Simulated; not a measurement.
# TaAl3 (I4/mmm): single point with PBEsol

Aim: the single point of TaAl3 with PBEsol.

Program: an electronic-structure code. These are calculated values, not measurements. Logs are shortened: lines on timing, memory, paths and dates and some standing lists are left out, and cuts for length are marked.

## 1. The cell of the first run

It takes space group I4/mmm (No. 139, tetragonal). The conventional cell has a = 3.841 Å, b = 3.841 Å, c = 8.540 Å, α = 90.00°, β = 90.00°, γ = 90.00°. Around Ta (site symmetry 4/mmm) lie 12 Al at 2.72 to 2.87 Å. Al (site symmetry -4m2) is surrounded by 8 Al at 2.72 to 2.87 Å and 4 Ta at 2.87 Å. Al (site symmetry 4/mmm) has 4 Ta at 2.72 Å and 8 Al at 2.87 Å as nearest neighbours.

## 2. Single point, PBEsol (strain_z = 0)

The input, input.yaml:

```yaml
crystal:
  lattice:
    - [-1.9206, 1.9206, 4.2701]
    - [1.9206, -1.9206, 4.2701]
    - [1.9206, 1.9206, -4.2701]
  atoms:
    - { symbol: Ta, position: [0.5, 0.5, 0.0] }
    - { symbol: Al, position: [0.25, 0.75, 0.5] }
    - { symbol: Al, position: [0.75, 0.25, 0.5] }
    - { symbol: Al, position: [0.0, 0.0, 0.0] }
kpoints:
  mp_grid: { grid: [10, 10, 10] }
scf:
  occupations: { method: fermi_dirac, width: 0.05 }
hamiltonian:
  xc: pbesol
  pseudopotentials: { kind: all_electron, lapw: { basis_error: 0.002 } }
output:
  forces: true
  stress: true
  eigenvalues: true
```

Potentials or basis: all-electron LAPW, scalar-relativistic.

Started as:

```
$ dft run input.yaml --threads 2 --pin off --max-ram 8192MiB --backend cpu --events-out ev --progress --plain --runs-dir out
```

The program printed:

```text
Warning: RAYON_NUM_THREADS=2 ignored (pool sized by the plan → 2); use --threads N
LAPW: plane waves up to 7.343 Å⁻¹, error target 2.0e-3 eV per atom; small_component_spin mean_spin; Al in spheres of 1.193 Å, 11 of its electrons in bands, Dirac shells []; Ta in spheres of 1.523 Å, 37 of its electrons in bands, Dirac shells [] (how accurate: hamiltonian.pseudopotentials.lapw.basis_error, Limitations)
Engine: dft, x86_64-unknown-linux-gnu
Pseudopotentials: kind: all_electron
Pseudopotential: Ta, LAPW, valence charge 37, lapw/all_electron/scalar/gaussian/Ta, Koelling and Harmon's equation, gaussian nucleus
Pseudopotential: Al, LAPW, valence charge 11, lapw/all_electron/scalar/gaussian/Al, Koelling and Harmon's equation, gaussian nucleus
Functional definition: PBEsol
  exchange = pbesol_x
  correlation = pbesol_c
Crystal: 4 atoms, lattice volume = 63.005 Å³
Basis set: ecut = 205.43872823601856 eV, 421 PW (Γ), FFT grids on a1+a3, a2+a3, a3, exchange–correlation at level 2
Bands: 42, of which v1, the nominal top of the filled ones, is band 35 counted from 1 (34 counted from 0)
Symmetry: 16 space group operations
Space group: I4/mmm (ITA 139), of the structure as read, at distance tolerance 4.0e-5 Å
k-points: 102 of 1000
Non-local potential: Ta, projectors of the file, none
Non-local potential: Al, projectors of the file, none
Initial density: superposition of atomic densities (chi_scale 0.1, normalization cell, long waves kept (reshape's long-wave potential 0.00 eV rms))
Initial wavefunctions: plane waves of lowest kinetic energy (no species holds an atomic orbital)
Functional: x = pbesol(κ = 0.804, μ = 0.12345679012345678), c = pbesol(β = 0.046)
iter 1 solved again at ethr=4.74e-4 eV; its pass at ethr=1.00e-1 eV (dr2=3.32e-1 eV) is discarded
SCF iter   1: F=—  HF=-444228.627951 eV  |F-HF|=—  |Δ(HF+E_count)|=         —  Δρ=2.37e-2  dr2=3.32e-1  ethr=4.74e-4  ⟨swp⟩=2.3  Hψ=28123  notcnv=0
preconditioner: auto → Kerker (q_TF=auto, 2.777 Å⁻¹)  [metal: Δε(μ)=0.039 eV  Ē_g=14.782 eV  σ=0.050 eV  W_gap=0.19  n_scr=30 (ndim 8)  ℏωp=24.8 eV  f_vac=0.000  D(μ)=0.66/eV (n_scr^D=0)]
SCF iter   2: F=—  HF=-444228.490535 eV  |F-HF|=—  |Δ(HF+E_count)|=   1.37e-1  Δρ=1.72e-2  dr2=3.04e-1  ethr=4.74e-4  ⟨swp⟩=2.0  Hψ=12845  notcnv=0
SCF iter   3: F=—  HF=-444228.419968 eV  |F-HF|=—  |Δ(HF+E_count)|=   7.06e-2  Δρ=9.78e-3  dr2=7.01e-2  ethr=4.34e-4  ⟨swp⟩=2.0  Hψ=12527  notcnv=0
SCF iter   4: F=—  HF=-444228.390613 eV  |F-HF|=—  |Δ(HF+E_count)|=   2.94e-2  Δρ=3.33e-3  dr2=9.49e-3  ethr=1.00e-4  ⟨swp⟩=2.0  Hψ=12205  notcnv=0
SCF iter   5: F=—  HF=-444228.392194 eV  |F-HF|=—  |Δ(HF+E_count)|=         —  Δρ=1.01e-3  dr2=1.03e-3  ethr=1.36e-5  ⟨swp⟩=2.0  Hψ=12165  notcnv=0
the basis was enlarged: its passes take 393.3 KiB over the memory plan, 2 of 2 planned eigensolver slots
iter 6 solved again at ethr=6.91e-8 eV; its pass at ethr=1.48e-6 eV (dr2=4.84e-5 eV) is discarded
SCF iter   6: F=—  HF=-444228.389063 eV  |F-HF|=—  |Δ(HF+E_count)|=   3.13e-3  Δρ=3.15e-4  dr2=4.83e-5  ethr=6.91e-8  ⟨swp⟩=2.0  Hψ=20966  notcnv=0
SCF iter   7: F=—  HF=-444228.389056 eV  |F-HF|=—  |Δ(HF+E_count)|=   7.35e-6  Δρ=1.40e-4  dr2=1.16e-5  ethr=6.90e-8  ⟨swp⟩=2.0  Hψ=12163  notcnv=0
SCF iter   8: F=—  HF=-444228.389054 eV  |F-HF|=—  |Δ(HF+E_count)|=   1.48e-6  Δρ=3.09e-5  dr2=9.34e-7  ethr=1.66e-8  ⟨swp⟩=2.0  Hψ=12163  notcnv=0
SCF iter   9: F=-444228.389054 eV  HF=-444228.389054 eV  |F-HF|=3.11e-8  |Δ(HF+E_count)|=   1.75e-7  Δρ=8.81e-6  dr2=6.51e-8  ethr=1.33e-9  ⟨swp⟩=2.0  Hψ=12163  notcnv=0
SCF 1 converged in 9 iterations: F = -444228.389054 eV  dr2 = 6.51e-8
SCF converged after 9 iterations
Free energy (F): -444228.389054 eV
Harris-Foulkes:  -444228.389054 eV  (|F-HF|=3.11e-8)
Internal energy: -444228.383145 eV  (E = F + TS)
E sigma→0 (E₀):  -444228.386100 eV
Entropy (-TS):   -0.005908 eV (-1.477 meV/atom)
Fermi energy:    14.945270 eV
--- Per-component energies (eV) ---
  E_band       = -3560.853372
  E_kinetic    = 493570.643469
  E_xc         = -9980.441008
  E_electrostatic = -927818.585606  (all electrons and nuclei)
  E_smearing   = -0.005908  (= −TS)
  E_closure    = 0.000000  (closes the sum)
  E_atoms      = -444204.376035  (free atoms, spherical and without spin; not in F)
  Σ components = -444228.389054   (vs F -444228.389054, Δ=0.00e0)
  Basis errors (estimates in eV, not in F): energy 6.7e-4 per atom: plane waves 5.9e-4 (3.2e-4 summed), levels above the bands 2.8e-51, relativity 2.2e-8, radial functions 8.5e-5, core shells 2.1e-7; eigenvalues (radial functions only) 3.2e-6; not estimated: angular momenta, meshes, grids; target (lapw.basis_error) 2.0e-3; muffin-tin radii Al 1.193 Å, Ta 1.523 Å
--- Forces (eV/Å), atoms counted from 1 ---
  atom   1  Ta    -0.00000000     0.00000000    -0.00000000
  atom   2  Al     0.00000000     0.00000000     0.00000000
  atom   3  Al    -0.00000000     0.00000000     0.00000000
  atom   4  Al    -0.00000000     0.00000000    -0.00000000
  max |Σ_I F_I| component: 8.67e-19 eV/Å
--- Stress (GPa, compression-positive) ---
       -1.486447       0.000000       0.000000
        0.000000      -1.486447       0.000000
        0.000000       0.000000      -1.701557
  P = ⅓ Tr σ = -1.5582 GPa (-15.582 kbar)
--- Band table (eV; the first three rows and the last of 102) ---
  k-point 0: bands = ["-201.5234", "-201.4821", "-201.4736", "-201.4631", "-201.4631", "-87.7767", "-87.6550", "-87.6509", "-52.6739", "-49.5036", "-49.4311", "-49.4311", "-49.3473", "-49.3473", "-49.3269", "-49.3269", "-49.3152", "-49.3116", "-19.2909", "-19.2909", "-19.1176", "-4.5830", "-4.5830", "-4.5475", "-4.5224", "-4.5201", "-4.5201", "-4.5133", "4.0158", "10.9143", "11.9431", "12.0715", "12.7046", "12.7046", "15.0991", "16.2424", "16.2424", "16.6630", "16.9090", "19.2772", "19.8631", "19.8631"]
  k-point 1: bands = ["-201.5234", "-201.4821", "-201.4736", "-201.4631", "-201.4631", "-87.7767", "-87.6548", "-87.6511", "-52.6738", "-49.5036", "-49.4311", "-49.4310", "-49.3474", "-49.3452", "-49.3290", "-49.3267", "-49.3150", "-49.3118", "-19.2957", "-19.2949", "-19.1169", "-4.5830", "-4.5830", "-4.5472", "-4.5222", "-4.5202", "-4.5201", "-4.5135", "4.2435", "11.1218", "11.5266", "12.0034", "12.1351", "13.1428", "14.0122", "16.5130", "16.5193", "16.7317", "17.4806", "19.4831", "19.9312", "20.4289"]
  k-point 2: bands = ["-201.5234", "-201.4821", "-201.4736", "-201.4631", "-201.4631", "-87.7767", "-87.6543", "-87.6516", "-52.6735", "-49.5036", "-49.4312", "-49.4309", "-49.3479", "-49.3396", "-49.3346", "-49.3263", "-49.3146", "-49.3122", "-19.3076", "-19.3053", "-19.1152", "-4.5833", "-4.5831", "-4.5464", "-4.5217", "-4.5206", "-4.5203", "-4.5138", "4.9086", "11.0661", "11.1446", "11.6408", "11.8881", "12.4727", "13.4588", "16.4588", "16.7327", "17.0473", "18.7935", "18.8334", "19.7988", "20.5032"]
  k-point 101: bands = ["-201.5234", "-201.4821", "-201.4736", "-201.4631", "-201.4631", "-87.7767", "-87.6550", "-87.6509", "-52.6740", "-49.5033", "-49.4312", "-49.4312", "-49.3470", "-49.3470", "-49.3269", "-49.3269", "-49.3153", "-49.3115", "-19.2913", "-19.2913", "-19.1230", "-4.5830", "-4.5830", "-4.5471", "-4.5221", "-4.5203", "-4.5203", "-4.5135", "6.1213", "6.2649", "11.5092", "13.5763", "13.5763", "13.6352", "14.9013", "14.9013", "15.2976", "17.8243", "20.1874", "20.5488", "20.5540", "20.5540"]
```

Run time: 20 s. Hardware: 2 threads of Intel Xeon Platinum 8488C (Sapphire Rapids), shared host; peak memory 0.64 GiB.

What came out:

- Free energy: -444228.3891 eV
- Pressure: -1.6 GPa
- Band gap on the k mesh: none (metal or under the smearing width)

Levels at points of the mesh, in eV from the Fermi level:
```tsv
k point	band 32	band 33	band 34	band 35	band 36	band 37	band 38	band 39
(0.00, 0.00, 0.00)	-2.87	-2.24	-2.24	0.15	1.30	1.30	1.72	1.96
(0.00, 0.00, -0.50)	-4.17	-3.43	-3.06	-2.16	1.09	2.06	2.43	2.73
(0.00, -0.50, 0.00)	-3.30	-2.26	-1.35	-0.33	1.58	1.61	2.55	3.06
(-0.50, -0.50, -0.50)	-1.37	-1.37	-1.31	-0.04	-0.04	0.35	2.88	5.24
```

The run has no spin-orbit coupling, so splittings on Ta are missing.
